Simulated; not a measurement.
Set up this calculation, as the native input.

| Property | Result |
| --- | --- |
| Task | single point |
| Functional | PBE |
| Potentials or basis | all-electron LAPW, scalar-relativistic |
| Cutoff | 221 eV (chosen from the basis error) |
| Basis error allowed | 0.001 eV/atom |
| k mesh | 8 × 8 × 8 |
| Occupations | gaussian, width 0.015 eV |
| Spin | no spin polarisation |

The system is LuSb.

```
CELL_PARAMETERS angstrom
0.00000 3.03933 3.03933
3.03933 0.00000 3.03933
3.03933 3.03933 0.00000
ATOMIC_POSITIONS crystal
Lu 0.00000 0.00000 0.00000
Sb 0.50000 0.50000 0.50000
```

The cell is a database's computed one.

One way to write it, as run:

input.yaml

```yaml
crystal:
  lattice:
    - [0.0, 3.0393308489, 3.0393308489]
    - [3.0393308489, 0.0, 3.0393308489]
    - [3.0393308489, 3.0393308489, 0.0]
  atoms:
    - { symbol: Lu, position: [0.0, 0.0, 0.0] }
    - { symbol: Sb, position: [0.5, 0.5, 0.5] }
kpoints:
  mp_grid: { grid: [8, 8, 8] }
scf:
  occupations: { method: gaussian, width: 0.015 }
hamiltonian:
  xc: pbe
  pseudopotentials: { kind: all_electron, lapw: { basis_error: 0.001 } }
output:
  forces: true
  stress: true
  eigenvalues: true
```

Potentials or basis: all-electron LAPW, scalar-relativistic.

The run is started by

```console
$ dft run input.yaml --threads 1 --pin off --max-ram 3072MiB --backend cpu --events-out ev --progress --plain --runs-dir out
```

Results of the run:

| Property | Result |
| --- | --- |
| Pressure | 0.5 GPa |
| Band gap on the k mesh | none (metal or under the smearing width) |

Run time: 18 s on 1 thread of Arm Neoverse N1, with other jobs on the host, peak memory 0.32 GiB.
